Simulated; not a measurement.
Start of a relaxation, (110) slab as cut from the bulk (ZnO, F-43m (No. 216), (1 1 0) face):

```
CELL_PARAMETERS angstrom
3.21644 0.00000 0.00000
0.00000 4.54873 0.00000
0.00000 0.00000 24.64932
ATOMIC_POSITIONS crystal
Zn 0.50000 0.50000 0.30427
O 0.00000 0.25000 0.30427
Zn 0.00000 0.00000 0.36951
O 0.50000 0.75000 0.36951
Zn 0.50000 0.50000 0.43476
O 0.00000 0.25000 0.43476
Zn 0.00000 0.00000 0.50000
O 0.50000 0.75000 0.50000
Zn 0.50000 0.50000 0.56524
O 0.00000 0.25000 0.56524
Zn 0.00000 0.00000 0.63049
O 0.50000 0.75000 0.63049
Zn 0.50000 0.50000 0.69573
O 0.00000 0.25000 0.69573
```

All numbers below come from DFT PBEsol, scalar-relativistic, plane waves, PAW. Settings: cutoff 420 eV, Γ-centred mesh 11×8×1 on the computed 14-atom cell, Gaussian smearing of 0.05 eV; no spin polarisation. The cell repeats along c with a dipole correction in the vacuum.

All atoms are free. The cell is fixed. Force threshold 0.02 eV/Å.

Task: Where does it end?

Result: The energy falls by 0.688 eV in 6 steps, to:

```
CELL_PARAMETERS angstrom
3.21644 0.00000 0.00000
0.00000 4.54873 0.00000
0.00000 0.00000 24.64932
ATOMIC_POSITIONS crystal
Zn 0.50000 0.45364 0.31429
O 0.00000 0.26129 0.30381
Zn 0.00000 0.00488 0.36749
O 0.50000 0.75890 0.36957
Zn 0.50000 0.50621 0.43544
O 0.00000 0.25615 0.43435
Zn 0.00000 0.00937 0.50000
O 0.50000 0.75850 0.50000
Zn 0.50000 0.50621 0.56456
O 0.00000 0.25615 0.56565
Zn 0.00000 0.00488 0.63251
O 0.50000 0.75890 0.63043
Zn 0.50000 0.45364 0.68571
O 0.00000 0.26129 0.69619
```

The reference crystal is the zinc-blende form of ZnO, which isn't its usual structure.

Wall-clock times: PBEsol cell relaxation (2 atoms), 16 s on 2 threads of Arm Neoverse V1; PBEsol relaxation (14 atoms), 6.4 min on one thread (processor not recorded). Each time covers all that its run computed. Some hosts were shared, so the times are rough. The program was a development build.
